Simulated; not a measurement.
# LuCd under changes of volume

One of the cells (24.134 Å³/atom); the others are scaled copies at fixed shape and fractional positions:

```
Lu Cd
1.0
     3.64099    0.00000    0.00000
     0.00000    3.64099    0.00000
     0.00000    0.00000    3.64099
Lu Cd
1 1
Cartesian
  1.8205 1.8205 1.8205
  0.0000 0.0000 0.0000
```

The cell comes from a database or a generator and needn't be the stable form of this composition.

| Property | Result |
| --- | --- |
| Program | unnamed code |
| Functional | PBE |
| Potentials or basis | built-in PAW |
| Cutoff | 420 eV (not typed: the program's choice for these potentials) |
| k mesh | 7 × 7 × 7 |
| Occupations | fermi-dirac, width 0.05 eV |
| Spin | no spin polarisation |

```tsv
volume (Å³/atom)	energy over the lowest point (meV/atom)	pressure (GPa)
22.686	38.37	6.5
23.169	?	?
23.651	9.87	3.1
24.134	2.85	1.6
24.617	0.00	0.3
25.099	0.89	-0.9
25.582	5.16	-1.9
```

**Question.** What does the run at 23.169 Å³/atom give?

**Answer.** Energy over the lowest point 21.54 meV/atom; pressure 4.7 GPa.

Worked out: A Birch-Murnaghan fit of order 3 (a polynomial in V^(-2/3)) to the other rows has its minimum at 24.74 Å³/atom with B0 = V·E''(V) = 62 GPa and B' = 4.5. It gives 21.52 meV/atom at 23.169 Å³/atom, against the run's 21.54, and -dE/dV = 4.7 GPa, against 4.7.

Energies are extrapolated to zero smearing.

Cost: 7 timed runs behind this (PBE single point; inputs of 2 atoms) took 0.75 to 1.5 s of wall time each (median 1.2 s), on 2 threads of Arm Neoverse V2. Launch command: `dft run input.yaml --threads 2 --pin off --max-ram 5120MiB --backend cpu --events-out ev --progress --plain --runs-dir out`. The hosts were shared, and the program was a development build.
